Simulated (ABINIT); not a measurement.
# TiAu (P-6m2) in ABINIT: settings compared

One crystal, TiAu, is run at these levels: LDA, PBEsol; tasks: relaxation of cell and atoms.

All numbers are computed with ABINIT 10.8.3 (patched build); they aren't measurements. Logs are shortened: lines on timing, memory, paths and dates and some standing lists are left out, and cuts for length are marked. The log counts tension as positive stress, the text compression.

**1. The structure**

It takes space group P-6m2 (No. 187, hexagonal). The conventional cell has a = 2.986 Å, b = 2.986 Å, c = 4.554 Å, α = 90.00°, β = 90.00°, γ = 120.00°. Around Au (site symmetry -6m2) lie 6 Ti at 2.86 Å and 6 Au at 2.99 Å. Around Ti (site symmetry -6m2) lie 6 Au at 2.86 Å and 6 Ti at 2.99 Å.

Measurements of this composition are mostly on another form, of space group No. 51.

**2. Relaxation of cell and atoms, LDA**

Input file run.abi:

```
pp_dirpath "./"
pseudos "Au.LDA_PW-JTH.xml, Ti.LDA_PW-JTH.xml"

acell 5.6436215806 5.6436215805 8.6058467866
rprim
     1.0000000000     0.0000000000     0.0000000000
    -0.5000000000     0.8660254038     0.0000000000
     0.0000000000     0.0000000000     1.0000000000
ntypat 2
znucl 79 22
natom 2
typat 1 2
xcart
    -0.0000000001     1.7242426807     2.2770090000
     0.0000000000     0.0000000000     0.0000000000 Angstrom
chkprim 0
chksymtnons 0
tolsym 1.0e-6

ecut 20.0
pawecutdg 40.0

kptopt 1
ngkpt 10 10 6
nshiftk 1
shiftk 0.0 0.0 0.0

ixc 7

nband 16
occopt 3
tsmear 0.05 eV

nstep 100
tolvrs 1.0e-9

iomode 3
prtwf 0
prtden 0
prteig 0
prtebands 0
enunit 1

ionmov 2
ntime 60
tolmxf 0.0001
optcell 2
dilatmx 1.08
ecutsm 0.5
```

Potentials or basis: JTH PAW LDA v2.0.

Run with:

```
abinit run.abi > log 2>&1
```

run.abo:

```text
.Version 10.8.3 of ABINIT
 Symmetries : space group P-6 m 2 (#187); Bravais hP (primitive hexag.)
================================================================================
 Values of the parameters that define the memory need of the present run
     intxc =       0    ionmov =       2      iscf =      17    lmnmax =      18
     lnmax =       6     mgfft =      40  mpssoang =       3    mqgrid =    3001
     natom =       2  nloc_mem =       2    nspden =       1   nspinor =       1
    nsppol =       1      nsym =      12    n1xccc =       1    ntypat =       2
    occopt =       3   xclevel =       1
       mpw =        1292          nfft =       29160          nkpt =          56
 PAW method is used; the additional fine FFT grid is defined by:
   mgfftf=        54    nfftf =     69984
================================================================================
================================================================================

--------------------------------------------------------------------------------
------------- Echo of variables that govern the present computation ------------
--------------------------------------------------------------------------------
 -outvars: echo values of preprocessed input variables --------
            acell      5.6436215806E+00  5.6436215805E+00  8.6058467866E+00 Bohr
              amu      1.96966540E+02  4.78800000E+01
          chkprim           0
      chksymtnons           0
          dilatmx      1.08000000E+00
             ecut      2.00000000E+01 Hartree
           ecutsm      5.00000000E-01 Hartree
           enunit           1
           ionmov           2
                       outvar_i_n : Printing only first  50 k-points.
              ixc           7
                       outvar_i_n : Printing only first  50 k-points.
         kptrlatt       10    0    0      0   10    0      0    0    6
          kptrlen      5.16350807E+01
            natom           2
            nband          16
            ngfft          27      27      40
          ngfftdg          36      36      54
             nkpt          56
            nstep         100
             nsym          12
            ntime          60
           ntypat           2
                       prtocc : prtvol=0, do not print more k-points.
           occopt           3
          optcell           2
        pawecutdg      4.00000000E+01 Hartree
           prtden           0
        prtebands           0
           prteig           0
            prtwf           0
            rprim      1.0000000000E+00  0.0000000000E+00  0.0000000000E+00
                      -5.0000000000E-01  8.6602540380E-01  0.0000000000E+00
                       0.0000000000E+00  0.0000000000E+00  1.0000000000E+00
          spgroup         187
           tolmxf      1.00000000E-04
           tolsym      1.00000000E-06
           tolvrs      1.00000000E-09
           tsmear      1.83746611E-03 Hartree
            typat      1  2
           useylm           1
                       outvars : Printing only first  50 k-points.
           xangst     -1.0000015502E-10  1.7242426807E+00  2.2770090000E+00
                      -1.1763941579E-10  1.2485702624E-09  1.5489825705E-09
            xcart     -1.8897290553E-10  3.2583464411E+00  4.3029233962E+00
                      -2.2230627745E-10  2.3594558450E-09  2.9271528320E-09
             xred      3.3333333354E-01  6.6666666715E-01  5.0000000034E-01
                       2.0198487327E-10  4.8275117237E-10  3.4013536432E-10
            znucl       79.00000   22.00000

================================================================================

 chkinp: Checking input parameters for consistency.

================================================================================
== DATASET  1 ==================================================================

--- !DatasetInfo
iteration_state: {dtset: 1, }
dimensions: {natom: 2, nkpt: 56, mband: 16, nsppol: 1, nspinor: 1, nspden: 1, mpw: 1292, }
cutoff_energies: {ecut:  20.0, pawecutdg:  40.0, }
electrons: {nelect:   2.30000000E+01, charge:   0.00000000E+00, occopt:   3.00000000E+00, tsmear:   1.83746611E-03, }
meta: {optdriver: 0, ionmov: 2, optcell: 2, iscf: 17, paral_kgb: 0, }
...

 Exchange-correlation functional for the present dataset will be:
  LDA: Perdew-Wang 92 LSD fit to Ceperley-Alder data - ixc=7
  J.P.Perdew and Y.Wang, PRB 45, 13244 (1992)

 Real(R)+Recip(G) space primitive vectors, cartesian coordinates (Bohr,Bohr^-1):
 R(1)=  5.6436216  0.0000000  0.0000000  G(1)=  0.1771912  0.1023014  0.0000000
 R(2)= -2.8218108  4.8875197  0.0000000  G(2)=  0.0000000  0.2046028  0.0000000
 R(3)=  0.0000000  0.0000000  8.6058468  G(3)=  0.0000000  0.0000000  0.1162001
 Unit cell volume ucvol=  2.3737775E+02 bohr^3
 Angles (23,13,12)=  9.00000000E+01  9.00000000E+01  1.20000000E+02 degrees

 Coarse grid specifications (used for wave-functions):

 getcut: wavevector=  0.0000  0.0000  0.0000  ngfft=  27  27  40
         ecut(hartree)=     23.328   => boxcut(ratio)=   2.12099

 Fine grid specifications (used for densities):

 getcut: wavevector=  0.0000  0.0000  0.0000  ngfft=  36  36  54
         ecut(hartree)=     46.656   => boxcut(ratio)=   2.04071

--- Pseudopotential description ------------------------------------------------
- pspini: atom type   1  psp file is ./Au.LDA_PW-JTH.xml
 Pseudopotential format is: paw10
 basis_size (lnmax)=  6 (lmn_size= 18), orbitals=   0   0   1   1   2   2
 Spheres core radius: rc_sph= 2.50869560
 Shapefunction is SIN type: shapef(r)=[sin(pi*r/rshp)/(pi*r/rshp)]**2
 Radius for shape functions =  2.26305713
 Compensation charge density is not taken into account in XC energy/potential

- pspini: atom type   2  psp file is ./Ti.LDA_PW-JTH.xml
 Pseudopotential format is: paw10
 basis_size (lnmax)=  6 (lmn_size= 18), orbitals=   0   0   1   1   2   2
 Spheres core radius: rc_sph= 2.30802695
 Shapefunction is BESSEL type: shapef(r,l)=aa(1,l)*jl(q(1,l)*r)+aa(2,l)*jl(q(2,l)*r)
 Radius for shape functions =  2.01037111
 Compensation charge density is not taken into account in XC energy/potential

   1.35463149E+03                                ecore*ucvol(ha*bohr**3)
--------------------------------------------------------------------------------

================================================================================

=== [ionmov= 2] Broyden-Fletcher-Goldfarb-Shanno method (forces)
================================================================================

--- Iteration: ( 1/60) Internal Cycle: (1/1)
--------------------------------------------------------------------------------

---SELF-CONSISTENT-FIELD CONVERGENCE--------------------------------------------
[... 936 lines left out ...]
 Difference of energy with previous step (new-old):
           Absolute (Ha)=-3.72226E-06
           Relative     =-3.99947E-08

--- Iteration: (10/60) Internal Cycle: (1/1)
--------------------------------------------------------------------------------

---SELF-CONSISTENT-FIELD CONVERGENCE--------------------------------------------

--- !BeginCycle
iteration_state: {dtset: 1, itime: 10, icycle: 1, }
solver: {iscf: 17, nstep: 100, nline: 4, wfoptalg: 10, }
tolerances: {tolvrs: 1.00E-09, }
...
[... 86 lines left out ...]
 Difference of energy with previous step (new-old):
           Absolute (Ha)=-1.35334E-07
           Relative     =-1.45413E-09

 At Broyd/MD step  10, gradients are converged :
  max grad (force/stress) = 3.3066E-05 < tolmxf= 1.0000E-04 ha/bohr (free atoms)

================================================================================

 ----iterations are completed or convergence reached----

 Mean square residual over all n,k,spin=   12.189E-09; max=  10.890E-06
 reduced coordinates (array xred) for    2 atoms
       0.333333333535      0.666666667149      0.500000000340
       0.000000000202      0.000000000483      0.000000000340
 rms dE/dt=  3.3433E-28; max dE/dt=  6.7316E-28; dE/dt below (all hartree)
    1      -0.000000000000      0.000000000000      0.000000000000
    2      -0.000000000000      0.000000000000      0.000000000000

 cartesian coordinates (angstrom) at end:
    1     -0.00000000009537     1.64438374476427     2.28060252111256
    2     -0.00000000011219     0.00000000119074     0.00000000155143

 cartesian forces (hartree/bohr) at end:
    1      0.00000000000000     0.00000000000000    -0.00000000000000
    2      0.00000000000000    -0.00000000000000    -0.00000000000000
 frms,max,avg= 2.5014192E-29 4.3325851E-29   0.000E+00  0.000E+00  0.000E+00 h/b

 cartesian forces (eV/Angstrom) at end:
    1      0.00000000000000     0.00000000000000    -0.00000000000000
    2      0.00000000000000    -0.00000000000000    -0.00000000000000
 frms,max,avg= 1.2862814E-27 2.2279048E-27   0.000E+00  0.000E+00  0.000E+00 e/A
 length scales=  5.382235164816  5.382235164793  8.619428328052 bohr
              =  2.848156191009  2.848156190997  4.561205039122 angstroms
 Fermi (or HOMO) energy (eV) =   8.68313   Average Vxc (eV)= -11.91786
 Eigenvalues (   eV  ) for nkpt=  56  k points:
 kpt#   1, nband= 16, wtk=  0.00167, kpt=  0.0000  0.0000  0.0000 (reduced coord)
 -47.46971  -24.13364  -23.66174  -23.66174   -0.69898    2.09535    3.59629    3.59629
   4.93076    4.93076    7.45863    8.41385    9.64435    9.64435   11.32551   11.32551
 prteigrs : prtvol=0 or 1, do not print more k-points.

--- !EnergyTerms
iteration_state     : {dtset: 1, itime: 10, icycle: 1, }
comment             : Components of total free energy in Hartree
kinetic             :  1.68276401702592E+01
hartree             :  1.43434995629559E+01
xc                  : -6.31133241100521E+00
Ewald energy        : -8.02320947716375E+01
psp_core            :  6.26450462116096E+00
local_psp           : -4.62053154069809E+01
PAW spherical_terms :  2.24516406890376E+00
internal            : -9.30679341663438E+01
'-kT*entropy'       : -8.98937975146950E-04
total_energy        : -9.30688331043189E+01
total_energy_eV     : -2.53253196506437E+03
...

--- !EnergyTermsDC
iteration_state     : {dtset: 1, itime: 10, icycle: 1, }
comment             : '"Double-counting" decomposition of free energy'
band_energy         : -6.27734081530955E+00
Ewald energy        : -8.02320947716375E+01
psp_core            :  6.26450462116096E+00
xc_dc               : -1.33429294069149E+01
PAW spherical_terms :  5.19905574042226E-01
internal            : -9.30679547986588E+01
'-kT*entropy'       : -8.98937975146950E-04
total_energy_dc     : -9.30688537366340E+01
total_energy_dc_eV  : -2.53253252649826E+03
...

--- !EnergyTermsWithPAWCore
iteration_state     : {dtset: 1, itime: 10, icycle: 1, }
comment             : 'Components of total free energy, including PAW core contributions'
Total energy        : -1.98535439265951E+04
Total energy DC     : -1.98535439472274E+04
Total energy (eV)   : -5.40242452138129E+05
Total energy DC (eV): -5.40242452699563E+05
...

 Cartesian components of stress tensor (hartree/bohr^3)
  sigma(1 1)=  2.52944553E-07  sigma(3 2)=  0.00000000E+00
  sigma(2 2)=  2.52944538E-07  sigma(3 1)=  0.00000000E+00
  sigma(3 3)= -3.30659354E-07  sigma(2 1)= -2.96372032E-13

-Cartesian components of stress tensor (GPa)         [Pressure= -1.7185E-03 GPa]
- sigma(1 1)=  7.44188567E-03  sigma(3 2)=  0.00000000E+00
- sigma(2 2)=  7.44188525E-03  sigma(3 1)=  0.00000000E+00
- sigma(3 3)= -9.72833407E-03  sigma(2 1)= -8.71956622E-09

== END DATASET(S) ==============================================================
================================================================================

 -outvars: echo values of variables after computation  --------
            acell      5.3822351648E+00  5.3822351648E+00  8.6194283281E+00 Bohr
           etotal     -9.3068853737E+01
            fcart      0.0000000000E+00  4.3325850603E-29 -0.0000000000E+00
                       0.0000000000E+00 -4.3325850603E-29 -0.0000000000E+00
            rprim      1.0000000000E+00  0.0000000000E+00  0.0000000000E+00
                      -4.9999999999E-01  8.6602540379E-01  0.0000000000E+00
                       0.0000000000E+00  0.0000000000E+00  1.0000000000E+00
           strten      2.5294455275E-07  2.5294453829E-07 -3.3065935423E-07
                       0.0000000000E+00  0.0000000000E+00 -2.9637203191E-13
           xangst     -9.5368520461E-11  1.6443837448E+00  2.2806025211E+00
                      -1.1219090284E-10  1.1907422701E-09  1.5514271377E-09
             xred      3.3333333354E-01  6.6666666715E-01  5.0000000034E-01
                       2.0198487327E-10  4.8275117237E-10  3.4013536432E-10
 Calculation completed.
```

Run time: 6.7 min. Hardware: 1 thread of Intel Xeon Platinum 8488C (Sapphire Rapids), shared host; peak memory 0.14 GiB.

Results:

```
Free energy                                           : -2532.5325 eV
Relaxed volume                                        : 16.02 Å³/atom
Relaxed cell                                          : a = 2.848 Å, b = 2.848 Å, c = 4.561 Å, α = 90.00°, β = 90.00°, γ = 120.00°
Space group after relaxing (to 0.05 Å)                : P-6m2 (No. 187)
Energy gained by relaxing                             : 58.0 meV/atom
Ionic steps                                           : 10
Pressure after relaxing                               : 0.0 GPa
Band gap on the k mesh                                : none (metal or under the smearing width)
Valence electrons inside the program's atomic spheres : Au 9.63; Ti 10.23
```

The path:
| step | energy change (eV) | largest force (eV/Å) | pressure (GPa) | volume (Å³) |
| --- | --- | --- | --- | --- |
| 1 | 0.0000 | 0.0000 | -11.16 | 35.18 |
| 2 | -0.0684 | 0.0000 | -7.12 | 33.99 |
| 3 | -0.1055 | 0.0000 | 1.16 | 32.14 |
| 4 | -0.1071 | 0.0000 | -0.07 | 32.36 |
| 5 | -0.1083 | 0.0000 | -0.48 | 32.41 |
| 6 | -0.1131 | 0.0000 | -1.31 | 32.42 |
| 7 | -0.1154 | 0.0000 | -0.98 | 32.22 |
| 8 | -0.1160 | 0.0000 | -0.41 | 32.12 |
| 9 | -0.1161 | 0.0000 | 0.05 | 32.03 |
| 10 | -0.1161 | 0.0000 | 0.00 | 32.04 |

Final structure:
```cif
data_structure
_symmetry_space_group_name_H-M 'P 1'
_symmetry_Int_Tables_number 1
_cell_length_a 2.8482
_cell_length_b 2.8482
_cell_length_c 4.5612
_cell_angle_alpha 90.000
_cell_angle_beta 90.000
_cell_angle_gamma 120.000
_cell_volume 32.04
loop_
_atom_site_label
_atom_site_type_symbol
_atom_site_fract_x
_atom_site_fract_y
_atom_site_fract_z
_atom_site_occupancy
Au1 Au 0.33333 0.66667 0.50000 1
Ti1 Ti 0.00000 0.00000 0.00000 1
```

**3. Relaxation of cell and atoms, PBEsol**

run.abi: that of step 2 with these lines changed.

```diff
@@ -1,3 +1,3 @@
 pp_dirpath "./"
-pseudos "Au.LDA_PW-JTH.xml, Ti.LDA_PW-JTH.xml"
+pseudos "Au.GGA_PBE-JTH.xml, Ti.GGA_PBE-JTH.xml"
 
@@ -21,2 +21,3 @@
 pawecutdg 40.0
+pawxcdev 0
 
@@ -27,3 +28,3 @@
 
-ixc 7
+ixc -116133
```

Potentials or basis: JTH PAW PBE v2.0.

Run with:

```
abinit run.abi > log 2>&1
```

It took 6.7 min on 1 thread of Intel Xeon Platinum 8488C (Sapphire Rapids), shared host; peak memory 0.14 GiB.

Results (log left out):

* Free energy: -2525.3808 eV
* Relaxed volume: 16.58 Å³/atom
* Relaxed cell: a = 2.896 Å, b = 2.896 Å, c = 4.566 Å, α = 90.00°, β = 90.00°, γ = 120.00°
* Space group after relaxing (to 0.05 Å): P-6m2 (No. 187)
* Energy gained by relaxing: 22.8 meV/atom
* Ionic steps: 9
* Pressure after relaxing: 0.0 GPa
* Band gap on the k mesh: none (metal or under the smearing width)
* Valence electrons inside the program's atomic spheres: Au 9.59; Ti 10.17

Step by step:
| step | energy change (eV) | largest force (eV/Å) | pressure (GPa) | volume (Å³) |
| --- | --- | --- | --- | --- |
| 1 | 0.0000 | 0.0000 | -6.96 | 35.18 |
| 2 | -0.0264 | 0.0000 | -4.35 | 34.43 |
| 3 | -0.0413 | 0.0000 | 0.40 | 33.27 |
| 4 | -0.0418 | 0.0000 | 0.01 | 33.35 |
| 5 | -0.0431 | 0.0000 | -0.55 | 33.43 |
| 6 | -0.0446 | 0.0000 | -0.84 | 33.41 |
| 7 | -0.0453 | 0.0000 | -0.50 | 33.28 |
| 8 | -0.0455 | 0.0000 | -0.09 | 33.17 |
| 9 | -0.0455 | 0.0000 | -0.01 | 33.15 |

Final structure:
```
CELL_PARAMETERS angstrom
2.89555 0.00000 0.00000
-1.44778 2.50762 0.00000
0.00000 0.00000 4.56588
ATOMIC_POSITIONS crystal
Au 0.33333 0.66667 0.50000
Ti 0.00000 0.00000 0.00000
```

Levels at points of the mesh, in eV from the Fermi level:
```csv
k point,band 10,band 11,band 12,band 13,band 14,band 15
"(0.00, 0.00, 0.00)",-3.73,-1.13,-0.19,0.93,0.93,2.50
"(0.50, 0.00, 0.00)",-2.29,-0.79,-0.48,1.01,2.46,3.54
"(0.00, 0.00, 0.50)",-3.77,-3.77,-0.29,1.17,1.17,2.48
"(0.50, 0.00, 0.50)",-1.63,-1.21,0.72,0.96,1.61,2.89
```

Caveat: the PAW data sets were made with another functional, which shifts forces and pressure a little. Spin-orbit coupling is left out, which matters for the levels of Au.

**4. For comparison**

An earlier run on the cell as given: functional PBE; potentials or basis JTH PAW PBE v2.0; cutoff 544 eV; k mesh 10 × 10 × 6; occupations fermi-dirac, width 0.05 eV; no spin polarisation.

- Pressure: -1.0 GPa
- Band gap on the k mesh: none (metal or under the smearing width)
- Valence electrons inside the program's atomic spheres: Au 9.54; Ti 10.10

**5. The runs side by side**

```tsv
task	level	potentials or basis	cell	cell freedom (optcell)	cutoff smearing ecutsm (Ha)	optimiser (ionmov)	force stop (Ha/bohr)	gap on the mesh (eV)	pressure (GPa)	relaxed volume (Å³/atom)
relaxation of cell and atoms	LDA	JTH PAW LDA v2.0	relaxed	2	0.5	2	0.0001	none	0.0	16.02
relaxation of cell and atoms	PBEsol	JTH PAW PBE v2.0	relaxed	2	0.5	2	0.0001	none	0.0	16.58
single point	PBE	JTH PAW PBE v2.0	as given	-	-	-	-	none	-1.0	-
```

Alike in all rows: no spin polarisation; k mesh 10 × 10 × 6; cutoff (eV) 544; smearing fermi-dirac 0.05 eV.

Caveats: the PAW data sets were made with another functional, which shifts forces and pressure a little (some runs).

Absolute energies hang on the potentials; compare differences alone.
